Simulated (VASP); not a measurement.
# Ni₃Si: self-consistent run

Ni₃Si, P4mm (no. 99), 4 atoms in the cell. LDA, DFT+U; PAW potentials Ni, Si (LDA set).

The cell is changed on purpose: last atom moved by 0.08 Å along z, cell strained by -1.0% along z.

What the run is for: all.

## Input

INCAR:
```
SYSTEM = SiNi3
GGA = CA
ISPIN = 2
MAGMOM = 1 1 1 0
LORBIT = 11
LDAU = .TRUE.
LDAUTYPE = 2
LDAUL = 2 -1
LDAUU = 4 0
LDAUJ = 0 0
ISMEAR = 2
SIGMA = 0.05
LWAVE = .FALSE.
LCHARG = .FALSE.
ISIF = 2
PREC = Accurate
LASPH = .TRUE.
LREAL = .FALSE.
ALGO = Normal
EDIFF = 1E-6
NELM = 200
GGA_COMPAT = .FALSE.
ENCUT = 710
LMAXMIX = 4
KPAR = 4
NBANDS = 44
```

KPOINTS:
```
Automatic mesh
0
Gamma
  17 17 18
  0 0 0
```

POSCAR:
```
SiNi3
1.0
    3.5420000000      0.0000000000      0.0000000000
    0.0000000000      3.5420000000      0.0000000000
    0.0000000000      0.0000000000      3.5065800000
Ni Si
3 1
Direct
    0.5000000000      0.5000000000      0.0000000000
    0.5000000000      0.0000000000      0.5000000000
    0.0000000000      0.5000000000      0.5000000000
    0.0000000000      0.0000000000      0.0225861100
```

Commands:
```
cat potpaw_LDA.64/Ni/POTCAR potpaw_LDA.64/Si/POTCAR > POTCAR
mpirun -np 4 vasp_std > vasp.out
```

## Result

- Pressure (GPa): -26.28
- Magnetisation (muB): 0.066
- Gap on the mesh (eV): 0.000
- Fermi level (eV): 9.459

The largest force is 0.169 eV/A.

Limits: The moments start parallel; another order may lie lower.

VASP 6.6.1 took 364 s on 4 cores (AMD EPYC 9R45 (Zen 5)), a shared host.
